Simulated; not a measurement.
**How settings move the G0W0 gap of SnS (Cmcm)**

SnS (Cmcm) from a database structure, relaxed with r2SCAN+rVV10; one-shot G0W0 without spin-orbit coupling. Calculated for a static, non-magnetic cell.

```yaml
crystal:
  lattice:
    - [1.85857, -5.69662, 0.00000]
    - [1.85857, 5.69662, 0.00000]
    - [0.00000, 0.00000, 5.66484]
  atoms:
    - { symbol: Sn, position: [0.14744, 0.85256, 0.75000] }
    - { symbol: Sn, position: [0.85256, 0.14744, 0.25000] }
    - { symbol: S, position: [0.80430, 0.19570, 0.75000] }
    - { symbol: S, position: [0.19570, 0.80430, 0.25000] }
```

Gaps are read over the mesh points alone. G0W0 here is at a finite number of bands, screening cutoff and k mesh, not at the basis limit.
```tsv
start	potentials	frequency model	mesh	empty bands	screening cutoff (eV)	Kohn-Sham gap (eV)	G0W0 gap (eV)
r2SCAN	PAW	contour deformation	6×6×4	358	120	0.97	1.55
r2SCAN	PAW	contour deformation	6×6×4	888	220	0.97	1.63
r2SCAN	PAW	contour deformation	6×6×4	1632	300	0.97	1.66
HSE06	PAW	contour deformation	6×6×4	888	220	1.37	1.77
PBE	PAW	contour deformation	6×6×4	888	220	0.79	1.47
PBE0	PAW	contour deformation	6×6×4	888	220	2.05	1.95
r2SCAN	PAW	Godby-Needs pole	6×6×4	888	220	0.97	1.60
r2SCAN	PAW	contour deformation	8×8×6	194	80	0.96	1.44
r2SCAN	norm-conserving	contour deformation	6×6×4	888	220	0.98	1.63
```

Over the mesh points the r2SCAN gap of 0.97 eV becomes a quasiparticle gap of 1.66 eV (Y to k = (1/6, 1/6, 0)), a change of +0.69 eV. Renormalisation factors Z lie between 0.74 and 0.80.

Raising bands and cutoff together moves the gap by +0.08 eV (120 to 220 eV), then +0.03 eV (220 to 300 eV); the last step is small, which bounds nothing strictly. Starting from HSE06 (1.37 eV against r2SCAN's 0.97 eV) gives 1.77 eV, +0.14 eV from G0W0@r2SCAN at the same screening cutoff. Starting from PBE (0.79 eV against r2SCAN's 0.97 eV) gives 1.47 eV, -0.16 eV from G0W0@r2SCAN at the same screening cutoff. Starting from PBE0 (2.05 eV against r2SCAN's 0.97 eV) gives 1.95 eV, +0.32 eV from G0W0@r2SCAN at the same screening cutoff. The Godby-Needs plasmon pole differs from contour deformation by -0.03 eV. Norm-conserving potentials (wave cutoff 1220 eV against 500 eV) shift the quasiparticle gap by 0.00 eV and the r2SCAN gap by +0.01 eV. r2SCAN runs take a wave cutoff of 500 eV.

Coordinates of k points refer to the reciprocal vectors of the primitive cell of the runs.

The program warns that the k mesh is coarse for exact exchange in some of these runs, so their gaps aren't converged.

Timing: 9 timed runs behind this (inputs of 4 atoms) took 85 s to 10 min of wall time each (median 5.8 min), on one NVIDIA H100 GPU, with 4 threads of AMD EPYC 7R13 (Zen 3). The hosts were shared, and the program was a development build.
